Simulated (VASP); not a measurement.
# TiC (Fm-3m) in VASP: further runs

Runs on TiC. Level: PBE. Tasks: single point.

Program: VASP 6.6.1. These are calculated values, not measurements. Logs are shortened: lines on timing, memory, paths and dates and some standing lists are left out, and cuts for length are marked.

### Step 1. The crystal as given

The structure is cubic, space group Fm-3m (No. 225). Conventional cell: a = 4.319 Å, b = 4.319 Å, c = 4.319 Å, α = 90.00°, β = 90.00°, γ = 90.00°. Ti (site symmetry m-3m) is surrounded by 6 C at 2.16 Å. C (site symmetry m-3m) is surrounded by 6 Ti at 2.16 Å.

### Step 2. Single point, PBE

INCAR

```
  ALGO = Fast
  EDIFF = 1E-7
  ENCUT = 520
  GGA = PE
  ISIF = 2
  ISMEAR = 0
  LASPH = True
  LCHARG = False
  LREAL = False
  LWAVE = False
  NELM = 60
  PREC = Accurate
  SIGMA = 0.1
```

KPOINTS

```
k-points
0
Gamma
  10 10 10
```

POSCAR

```
TiC
1.0
    0.0000000000      2.1593000000      2.1593000000
    2.1593000000      0.0000000000      2.1593000000
    2.1593000000      2.1593000000      0.0000000000
Ti C
1 1
Direct
    0.0000000000      0.0000000000      0.0000000000
    0.5000000000      0.5000000000      0.5000000000
```

Potentials or basis: VASP PAW PBE potentials, release 64 (Ti_sv, C).

Run with:

```bash
> cat potpaw_PBE.64/Ti_sv/POTCAR potpaw_PBE.64/C/POTCAR > POTCAR
> mpirun -np 1 vasp_std > vasp.out
```

OUTCAR:

```text
EDIFF = 1E-7
   ENCUT = 520
   GGA = PE
   ISIF = 2
   ISMEAR = 0
   LASPH = True
   LREAL = False
   NELM = 60
   PREC = Accurate

 ion  position               nearest neighbor table
   1  0.000  0.000  0.000-   2 2.16   2 2.16   2 2.16   2 2.16   2 2.16   2 2.16
   2  0.500  0.500  0.500-   1 2.16   1 2.16   1 2.16   1 2.16   1 2.16   1 2.16

  LATTYP: Found a face centered cubic cell.
 ALAT       =     4.3186000000

  Lattice vectors:

 A1 = (   0.0000000000,   2.1593000000,   2.1593000000)
 A2 = (   2.1593000000,   0.0000000000,   2.1593000000)
 A3 = (   2.1593000000,   2.1593000000,   0.0000000000)

Analysis of symmetry for initial positions (statically):
=====================================================================
 Subroutine PRICEL returns:
 Original cell was already a primitive cell.

 Routine SETGRP: Setting up the symmetry group for a
 face centered cubic supercell.

 Subroutine GETGRP returns: Found 48 space group operations
 (whereof 48 operations were pure point group operations)
 out of a pool of 48 trial point group operations.

The static configuration has the point symmetry O_h .

Analysis of symmetry for dynamics (positions and initial velocities):
=====================================================================
 Subroutine PRICEL returns:
 Original cell was already a primitive cell.

 Routine SETGRP: Setting up the symmetry group for a
 face centered cubic supercell.

 Subroutine GETGRP returns: Found 48 space group operations
 (whereof 48 operations were pure point group operations)
 out of a pool of 48 trial point group operations.

The dynamic configuration has the point symmetry O_h .

 Subroutine INISYM returns: Found 48 space group operations
 (whereof 48 operations are pure point group operations),
 and found     1 'primitive' translations

----------------------------------------------------------------------------------------

                                     Primitive cell

  volume of cell :      20.1358

  direct lattice vectors                    reciprocal lattice vectors
     0.000000000  2.159300000  2.159300000    -0.231556523  0.231556523  0.231556523
     2.159300000  0.000000000  2.159300000     0.231556523 -0.231556523  0.231556523
     2.159300000  2.159300000  0.000000000     0.231556523  0.231556523 -0.231556523

  length of vectors
     3.053711345  3.053711345  3.053711345     0.401067663  0.401067663  0.401067663

  position of ions in fractional coordinates (direct lattice)
     0.000000000  0.000000000  0.000000000
     0.500000000  0.500000000  0.500000000

  ion indices of the primitive-cell ions
   primitive index   ion index
                 1           1
                 2           2

----------------------------------------------------------------------------------------

 KPOINTS: k-points

Automatic generation of k-mesh.
 Grid dimensions read from file:
 generate k-points for:   10   10   10

 Generating k-lattice:

  Cartesian coordinates                     Fractional coordinates (reciprocal lattice)
    -0.023155652  0.023155652  0.023155652     0.100000000  0.000000000  0.000000000
     0.023155652 -0.023155652  0.023155652     0.000000000  0.100000000  0.000000000
     0.023155652  0.023155652 -0.023155652     0.000000000  0.000000000  0.100000000

  Length of vectors
     0.040106766  0.040106766  0.040106766

  Shift w.r.t. Gamma in fractional coordinates (k-lattice)
     0.000000000  0.000000000  0.000000000

 Subroutine IBZKPT returns following result:
 ===========================================

 Found     47 irreducible k-points:

 Following reciprocal coordinates:
            Coordinates               Weight
  0.000000  0.000000  0.000000      1.000000
  0.100000  0.000000  0.000000      8.000000
  0.200000  0.000000  0.000000      8.000000
  0.300000  0.000000  0.000000      8.000000
  0.400000  0.000000  0.000000      8.000000
  0.500000  0.000000  0.000000      4.000000
[... 16 lines left out ...]
  0.300000  0.300000  0.000000      6.000000
  0.400000  0.300000  0.000000     24.000000
 [... further k-points ...]
   k-points           NKPTS =     47   k-points in BZ     NKDIM =     47   number of bands    NBANDS=     12
   number of dos      NEDOS =    301   number of ions     NIONS =      2
   total plane-waves  NPLWV =  13824
   dimension x,y,z NGX =    24 NGY =   24 NGZ =   24
   dimension x,y,z NGXF=    48 NGYF=   48 NGZF=   48
   ions per type =               1   1
   NGX,Y,Z   is equivalent  to a cutoff of  13.07, 13.07, 13.07 a.u.
   NGXF,Y,Z  is equivalent  to a cutoff of  26.13, 26.13, 26.13 a.u.
 SYSTEM =  unknown system
   PREC   = accura    normal or accurate (medium, high low for compatibility)
   ISTART =      0    job   : 0-new  1-cont  2-samecut
   ICHARG =      2    charge: 1-file 2-atom 10-const
   ISPIN  =      1    spin polarized calculation?
   LNONCOLLINEAR =      F non collinear calculations
   LSORBIT =      F    spin-orbit coupling
   LASPH  =      T    aspherical Exc in radial PAW
   ENCUT  =  520.0 eV  38.22 Ry    6.18 a.u.   5.68  5.68  5.68*2*pi/ulx,y,z
   NELM   =     60;   NELMIN=  2; NELMDL= -5     # of ELM steps
   EDIFF  = 0.1E-06   stopping-criterion for ELM
   LREAL  =      F    real-space projection
   EDIFFG = 0.1E-05   stopping-criterion for IOM
   NSW    =      0    number of steps for IOM
   IBRION =     -1    ionic relax: 0-MD 1-quasi-New 2-CG
   NFREE  =      0    steps in history (QN), initial steepest desc. (CG)
   ISIF   =      2    stress and relaxation
   ISYM   =      2    0-nonsym 1-usesym 2-fastsym
   POTIM  = 0.5000    time-step for ionic-motion
   TEBEG  =    0.0;   TEEND  =   0.0 temperature during run
   PSTRESS=    0.0 pullay stress
   NELECT =      16.0000    total number of electrons
   NUPDOWN=      -1.0000    fix difference up-down
   EMIN   =  10.00;   EMAX   =-10.00  energy-range for DOS
   EFERMI =   0.00;   METHOD = LEGACY
   ISMEAR =     0;   SIGMA  =   0.10  broadening in eV -4-tet -1-fermi 0-gaus
   EFERMI_NEDOS =   21; number of points for ismear=-14 and -15
   IALGO  =     68    algorithm
   IMIX   =      4    mixing-type and parameters
     AMIX     =   0.40;   BMIX     =  1.00
     AMIX_MAG =   1.60;   BMIX_MAG =  1.00
  volume/ion in A,a.u.               =      10.07        67.94
  Fermi-wavevector in a.u.,A,eV,Ry     =   1.516323  2.865436 31.283015  2.299237
  Thomas-Fermi vector in A             =   2.625728
   LORBIT       =      0    0 simple, 1 ext, 2 COOP (PROOUT), +10 PAW based schemes
   GGA     = PE    functional components
   LHFCALC =     F    Hartree Fock is set to
   AEXX    =    0.0000 exact exchange contribution
   IVDW    =     0    specifies the selected vdW correction
   LEPSILON=     F    determine dielectric tensor
   LRPA    =     F    only Hartree local field effects (RPA)
 non-spin polarized calculation
 RMM-DIIS sequential band-by-band and
 Gauss-broadening in eV      SIGMA  =   0.10
  energy-cutoff  :      520.00
  volume of cell :       20.14
 maximum number of plane-waves:       552
   NGX = 11   NGY = 11   NGZ = 11

 number of electron      16.0000002 magnetization

 Free energy of the ion-electron system (eV)
  ---------------------------------------------------
  ext. energy  EPLUGINS =         0.00000000
  ---------------------------------------------------
  free energy    TOTEN  =       -18.70720825 eV

  energy without entropy =      -18.70577445  energy(sigma->0) =      -18.70649135

 E-fermi :   9.5704     XC(G=0): -12.7441

 val. band max:        9.5543600707   @ k =   0.1000   0.0000   0.0000
 cond. band min:       9.6643104426   @ k =   0.1000   0.1000   0.0000
 fundamental gap:      0.1099503719
 Fermi energy:         9.5704366233

 k-point     1 :       0.0000    0.0000    0.0000
  band No.  band energies     occupation
      1     -47.0486      2.00000
      2     -23.0679      2.00000
      3     -23.0679      2.00000
      4     -23.0679      2.00000
      5      -2.9200      2.00000
      6      10.2126      0.00000
      7      10.2126      0.00000
      8      10.2126      0.00000
      9      11.2082      0.00000
     10      11.2082      0.00000
     11      11.2082      0.00000
     12      11.2473      0.00000

 k-point     2 :       0.1000    0.0000    0.0000
  band No.  band energies     occupation
      1     -47.0414      2.00000
      2     -23.1186      2.00000
      3     -23.0727      2.00000
      4     -23.0727      2.00000
      5      -2.6929      2.00000
      6       9.2621      1.99999
      7       9.5544      1.17986
      8       9.5544      1.17985
      9      10.5598      0.00000
     10      10.5598      0.00000
     11      11.6640      0.00000
     12      12.8842      0.00000

 k-point     3 :       0.2000    0.0000    0.0000
  band No.  band energies     occupation
      1     -47.0226      2.00000
      2     -23.2495      2.00000
      3     -23.0851      2.00000
      4     -23.0851      2.00000
      5      -2.0475      2.00000
      6       7.6337      2.00000
      7       8.3213      2.00000
      8       8.3213      2.00000
      9      10.9904      0.00000
     10      10.9904      0.00000
     11      12.1334      0.00000
     12      14.5989      0.00000
[... 286 lines left out ...]
 k-point    23 :       0.3000    0.3000    0.0000
  band No.  band energies     occupation
      1     -46.9828      2.00000
      2     -23.3719      2.00000
      3     -23.1814      2.00000
      4     -23.1814      2.00000
      5      -1.0573      2.00000
      6       5.6926      2.00000
      7       8.5653      2.00000
      8       9.1251      2.00000
      9       9.1251      2.00000
     10      11.8869      0.00000
     11      13.4524      0.00000
     12      13.4527      0.00000

 k-point    24 :       0.4000    0.3000    0.0000
  band No.  band energies     occupation
      1     -46.9677      2.00000
      2     -23.4367      2.00000
      3     -23.2149      2.00000
      4     -23.1995      2.00000
      5      -0.6848      2.00000
      6       5.5671      2.00000
      7       7.7084      2.00000
      8       8.7611      2.00000
      9       9.7364      0.01895
     10      12.4066      0.00000
     11      13.4169      0.00000
     12      13.6383      0.00000

 [... further k-points ...]
[... 5 lines left out ...]
  --------------------------------------------------------------------------------------
  -------------------------------------------------------------------------------------
  Total        0.3501104      0.3501104      0.3501104      0.0000000     -0.0000000     -0.0000000
  in kB       27.8577923     27.8577923     27.8577923      0.0000000     -0.0000000     -0.0000000
  external PRESSURE =      27.8577923 kB  Pullay stress =       0.0000000 kB

 VOLUME and BASIS-vectors are now :
 -----------------------------------------------------------------------------
  energy-cutoff  :      520.00
  volume of cell :       20.14
      direct lattice vectors                 reciprocal lattice vectors
     0.000000000  2.159300000  2.159300000    -0.231556523  0.231556523  0.231556523
     2.159300000  0.000000000  2.159300000     0.231556523 -0.231556523  0.231556523
     2.159300000  2.159300000  0.000000000     0.231556523  0.231556523 -0.231556523

 POSITION                                       TOTAL-FORCE (eV/Angst)
 -----------------------------------------------------------------------------------
      0.00000      0.00000      0.00000         0.000000      0.000000      0.000000
      2.15930      2.15930      2.15930         0.000000      0.000000     -0.000000
 -----------------------------------------------------------------------------------
    total drift:                                0.000000     -0.000000     -0.000000

  FREE ENERGIE OF THE ION-ELECTRON SYSTEM (eV)
  ---------------------------------------------------
  free  energy   TOTEN  =       -18.7072082457 eV

  energy  without entropy=      -18.7057744506  energy(sigma->0) =      -18.70649135
```

Run time: 24 s. Hardware: 1 thread of Intel Xeon 6975P-C (Granite Rapids), shared host; peak memory 0.14 GiB.

Results:

```yaml
Free_energy: -18.7072 eV
Pressure: 2.8 GPa
Band_gap_on_the_k_mesh: none (metal or under the smearing width)
```

Levels at points of the mesh, in eV from the Fermi level:
| k point | band 6 | band 7 | band 8 | band 9 | band 10 | band 11 |
| --- | --- | --- | --- | --- | --- | --- |
| (0.00, 0.00, 0.00) | 0.64 | 0.64 | 0.64 | 1.64 | 1.64 | 1.64 |
| (0.50, 0.00, 0.00) | -5.93 | -2.97 | -2.97 | 2.90 | 2.90 | 4.09 |
| (0.50, 0.50, 0.00) | -3.49 | -1.70 | -0.08 | -0.08 | 2.68 | 3.50 |

### Step 3. Single point, PBE

INCAR is that of step 2.

KPOINTS

```
k-points
0
Gamma
  14 14 14
```

POSCAR is that of step 2.

Potentials or basis: VASP PAW PBE potentials, release 64 (Ti_sv, C).

Run with:

```bash
> cat potpaw_PBE.64/Ti_sv/POTCAR potpaw_PBE.64/C/POTCAR > POTCAR
> mpirun -np 1 vasp_std > vasp.out
```

Run time: 43 s. Hardware: 1 thread of Intel Xeon 6975P-C (Granite Rapids), shared host; peak memory 0.16 GiB.

The run converged. Its results:

```
Free energy            : -18.7079 eV
Pressure               : 2.7 GPa
Band gap on the k mesh : none (metal or under the smearing width)
```

Levels at points of the mesh, in eV from the Fermi level:
```
           k point  band 4  band 5  band 6  band 7  band 8  band 9  band 10  band 11  band 12
(0.00, 0.00, 0.00)  -32.58  -12.43    0.70    0.70    0.70    1.69     1.69     1.69     1.74
(0.50, 0.00, 0.00)  -32.63   -8.91   -5.87   -2.92   -2.92    2.95     2.95     4.15     8.27
(0.50, 0.50, 0.00)  -32.75  -10.14   -3.43   -1.64   -0.02   -0.02     2.74     3.56     3.56
```

### Step 4. Single point, PBE

INCAR is that of step 3.

KPOINTS

```
k-points
0
Gamma
  18 18 18
```

POSCAR is that of step 3.

Run with:

```bash
> cat potpaw_PBE.64/Ti_sv/POTCAR potpaw_PBE.64/C/POTCAR > POTCAR
> mpirun -np 1 vasp_std > vasp.out
```

It took 91 s on 1 thread of Intel Xeon 6975P-C (Granite Rapids), shared host; peak memory 0.18 GiB.

Results (log left out):

```
Free energy            : -18.7080 eV
Pressure               : 2.7 GPa
Band gap on the k mesh : none (metal or under the smearing width)
```

Levels at points of the mesh, in eV from the Fermi level:
```tsv
k point	band 4	band 5	band 6	band 7	band 8	band 9	band 10	band 11	band 12
(0.00, 0.00, 0.00)	-32.59	-12.45	0.69	0.69	0.69	1.68	1.68	1.68	1.72
(0.50, 0.00, 0.00)	-32.64	-8.93	-5.89	-2.93	-2.93	2.94	2.94	4.14	8.26
(0.50, 0.50, 0.00)	-32.76	-10.16	-3.44	-1.65	-0.04	-0.04	2.73	3.55	3.55
```

### Step 5. Single point, PBE

INCAR is that of step 4.

KPOINTS

```
k-points
0
Gamma
  22 22 22
```

POSCAR is that of step 4.

Run with:

```bash
> cat potpaw_PBE.64/Ti_sv/POTCAR potpaw_PBE.64/C/POTCAR > POTCAR
> mpirun -np 1 vasp_std > vasp.out
```

It took 2.2 min on 1 thread of Intel Xeon 6975P-C (Granite Rapids), shared host; peak memory 0.21 GiB.

The run converged. Its results:

* Free energy: -18.7082 eV
* Pressure: 2.7 GPa
* Band gap on the k mesh: none (metal or under the smearing width)

Levels at points of the mesh, in eV from the Fermi level:
| k point | band 4 | band 5 | band 6 | band 7 | band 8 | band 9 | band 10 | band 11 | band 12 |
| --- | --- | --- | --- | --- | --- | --- | --- | --- | --- |
| (0.00, 0.00, 0.00) | -32.58 | -12.43 | 0.70 | 0.70 | 0.70 | 1.69 | 1.69 | 1.69 | 1.74 |
| (0.50, 0.00, 0.00) | -32.63 | -8.91 | -5.87 | -2.92 | -2.92 | 2.96 | 2.96 | 4.15 | 8.27 |
| (0.50, 0.50, 0.00) | -32.75 | -10.14 | -3.43 | -1.64 | -0.02 | -0.02 | 2.74 | 3.56 | 3.56 |

### Step 6. Single point, PBE

INCAR, as its differences from that of step 5:

```diff
@@ -2,3 +2,3 @@
   EDIFF = 1E-7
-  ENCUT = 520
+  ENCUT = 200
   GGA = PE
```

KPOINTS

```
k-points
0
Gamma
  12 12 12
```

POSCAR is that of step 5.

Potentials or basis: VASP PAW PBE potentials, release 64 (Ti_sv, C).

Run with:

```bash
> cat potpaw_PBE.64/Ti_sv/POTCAR potpaw_PBE.64/C/POTCAR > POTCAR
> mpirun -np 1 vasp_std > vasp.out
```

It took 9 s on 1 thread of Intel Xeon 6975P-C (Granite Rapids), shared host; peak memory 0.11 GiB.

The run converged, but a check on its numbers failed (symmetry, net force, bounds or a known fault of this set-up), so they aren't taken as properties of the crystal.

Caveat: the cutoff lies under the usual one of these potentials, so the numbers hold a large basis-set error; the pressure on the cell as given is tens of GPa.

### Step 7. Overview

```csv
k mesh,gap on the mesh (eV),pressure (GPa)
10 × 10 × 10,none,2.8
14 × 14 × 14,none,2.7
18 × 18 × 18,none,2.7
22 × 22 × 22,none,2.7
```

Alike in all rows: task single point; level PBE; potentials or basis VASP PAW PBE potentials, release 64 (Ti_sv, C); no spin polarisation; cell as given; cutoff (eV) 520; smearing gaussian 0.1 eV.

Every run on the cell as given and a fine mesh finds a metal.

Absolute energies hang on the potentials; compare differences alone.
